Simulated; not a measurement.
# CdHgSe2: pressure against volume

CdHgSe2, P-4m2, a = 4.409 Å, c = 6.220 Å. The structure is a Materials Project entry; whether it is the stable form wasn't checked. The program: PBE, PAW, 420 eV, Γ-centred 10×10×8 mesh on 4 atoms, Gaussian smearing 0.10 eV; no spin polarisation. Shape and atoms are relaxed at each volume; pressure is positive in compression.

```tsv
V (Å³/atom)	P (GPa)
28.413	3.08
29.320	1.39
30.226	-0.03
31.133	-1.23
32.040	?
```

Take V0 = 30.226 Å³/atom, count pressures from its P0 = -0.03 GPa, fit the third-order Birch–Murnaghan form to the other rows, and predict the missing pressure.

With the Eulerian strain f = ½[(V0/V)^(2/3) − 1] and y = (P − P0)/[3f(1 + 2f)^(5/2)], the form is the line y = B0 + 1.5 B0 (B0′ − 4) f. Rows (f, y): 0.02105, 44.4; 0.01025, 43.9; -0.00976, 43.1. Means f = 0.007180, y = 43.800; Σ(Δf)² = 0.0004888, ΣΔfΔy = 0.02049; the slope is their ratio. y = 43.50 + 41.92 f GPa, so B0 = 43.5 GPa and B0′ = 4 + 2 × (41.92)/(3 × 43.50) = 4.64. At V = 32.040, f = -0.01905, y = 42.70 and P = -2.24 GPa. The run gave -2.23 GPa, so the fit is 0.01 GPa too low, a small miss on the scale of the series. The form still works here, 33 % of the fitted range beyond its end.

Spin–orbit coupling is left out, which can shift energies with elements as heavy as these.

Run times: 4 of the runs behind this (PBE fixed-volume relaxation; inputs of 4 atoms) needed 1.9 to 2.3 min of wall time each, on one thread of Arm Neoverse V1. Launch command: `dft run input.yaml --threads 1 --pin off --max-ram 2560MiB --backend cpu --events-out ev --progress --plain --runs-dir out`. The hosts were shared, so the times are rough. The program was a development build.
